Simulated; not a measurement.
## ScGeAu: what symmetry allows forces and stress to be

```xyz
6
Lattice="4.5484 0.0000 0.0000 -2.2742 3.8672 0.1492 0.0000 0.2738 7.1181" Properties=species:S:1:pos:R:3 pbc="T T T"
Sc    0.0000   -0.0219    0.0063
Sc    0.0000    0.1573    3.5715
Ge    0.0000    2.6722    2.2520
Ge    2.2742    1.5358    5.6891
Au    0.0000    2.7602    5.0969
Au    2.2742    1.3150    1.4666
```

Level of theory: DFT PBEsol, scalar-relativistic, plane waves, PAW.

Settings: cutoff 420 eV, Γ-centred mesh 8×8×6 on the computed 6-atom cell, Gaussian smearing of 0.10 eV; no spin polarisation.

This distorted cell has space group Cm, with 2 operations.

Q: Without a calculation: in which directions can each atom feel a force?

A: A force must be left unchanged by every operation that keeps its atom in place, so it lies in the space that those operations leave fixed. Atoms that the group maps onto each other feel forces of one size.
```
atom site symmetry operations at the site equivalent to atom allowed force (Cartesian)
 Sc1              m                       2                   1  in the plane normal to (1.00, 0.00, 0.00)
 Sc2              m                       2                   2  in the plane normal to (1.00, 0.00, 0.00)
 Ge3              m                       2                   3  in the plane normal to (1.00, 0.00, 0.00)
 Ge4              m                       2                   4  in the plane normal to (1.00, 0.00, 0.00)
 Au5              m                       2                   5  in the plane normal to (1.00, 0.00, 0.00)
 Au6              m                       2                   6  in the plane normal to (1.00, 0.00, 0.00)
```

That leaves 12 independent force components of 18, tied by 2 conditions that the forces sum to zero, so 10 remain. A relaxation in this cell that keeps the symmetry moves the atoms in these directions alone.

Q: And the stress tensor?

A: It must be invariant under the point group, which leaves 4 independent components: xz, xy vanish.

Q: Do the computed values obey this?

A: Yes. Forces (eV/Å):
```
Sc1  0.000  0.211  0.104
Sc2  0.000 -0.014  0.053
Ge3  0.000 -0.212 -0.039
Ge4  0.000 -0.175  0.311
Au5  0.000  0.082 -0.223
Au6  0.000  0.108 -0.207
```

Stress (GPa, compression positive, xx yy zz yz xz xy): -13.07 -10.78 -9.47 -2.68 0.00 0.00. The program imposes the same operations on density, forces and stress, so this confirms the analysis and is no independent test of the calculation.

Spin–orbit coupling is left out, which can shift energies with elements as heavy as these.

The PBEsol single point behind this (6 atoms in its input) needed 83 s on one thread (processor not recorded). Command: `dft run input.yaml --threads 1 --pin off --max-ram 1331MiB --backend cpu --events-out ev --progress --plain --runs-dir out`. The program was a development build.
